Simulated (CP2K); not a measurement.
NiO2, 3 atoms in the cell. The structure is trigonal, space group P-3m1 (No. 164). The conventional cell has a = 2.799 Å, b = 2.799 Å, c = 4.618 Å, α = 90.00°, β = 90.00°, γ = 120.00°. Ni (site symmetry -3m) is surrounded by 6 O at 1.88 Å. Around O (site symmetry 3m) lie 3 Ni at 1.88 Å. The cell comes from a database or a generator and needn't be the stable form of this composition.

| Item | Value |
| --- | --- |
| Program | CP2K 2026.2 |
| Task | single point |
| Functional | PBE |
| Potentials or basis | GTH_POTENTIALS Ni GTH-PBE-q18; POTENTIAL_UZH O GTH-PBE-q6; TZVP-MOLOPT-SR-GTH, TZVP-MOLOPT-PBE-GTH basis |
| Density cutoff | 8163 eV |
| k mesh | 11 × 11 × 6 |
| Occupations | fermi-dirac, width 0.05 eV |
| Spin | collinear spin, ferromagnetic start |
| Starting moments | [2.5, 0.0, 0.0] μB |
| SCF solver | diagonalisation with k points |
| Quickstep method | GPW |
| EPS_DEFAULT | 1.0E-10 |
| EPS_SCF | 1.0E-6 |
| MAX_SCF | 150 |
| SCF_GUESS | ATOMIC |
| k points reduced by the point group | yes |
| Mesh centred on Gamma | yes |
| CHOLESKY | OFF |
| EPS_EIGVAL | 1.0E-7 |
| MIXING METHOD | PULAY_MIXING |
| MIXING ALPHA | 0.4 |
| NBUFFER | 6 |
| NGRIDS | 5 |
| Basis sets | Ni TZVP-MOLOPT-SR-GTH-q18, O TZVP-MOLOPT-PBE-GTH-q6 |
| Potentials | Ni GTH-PBE-q18 of GTH_POTENTIALS, O GTH-PBE-q6 of POTENTIAL_UZH |
| MULTIPLICITY of the start | 3 |
| ADDED_MOS | [15, 17] |
| REL_CUTOFF (Ry) | 60 Ry |
| MIXING BETA (1/bohr) | 1.5 1/bohr |
| CUTOFF of the grids | 600 Ry |

Potentials or basis: GTH_POTENTIALS Ni GTH-PBE-q18; POTENTIAL_UZH O GTH-PBE-q6; TZVP-MOLOPT-SR-GTH, TZVP-MOLOPT-PBE-GTH basis.

Launch:

```bash
$ OMP_NUM_THREADS=2 cp2k.psmp -i nio2_scf.inp -o nio2_scf.out
```

Hardware: 2 threads of Arm Neoverse V1 (shared host).

Question: How long does it take, and how much memory?

Answer: Wall time 4.3 min on 2 threads of Arm Neoverse V1, with other jobs on the host, peak memory 0.42 GiB. Counts: scf iterations 45, k points 84, basis 69, bands 31, force evaluations 1.
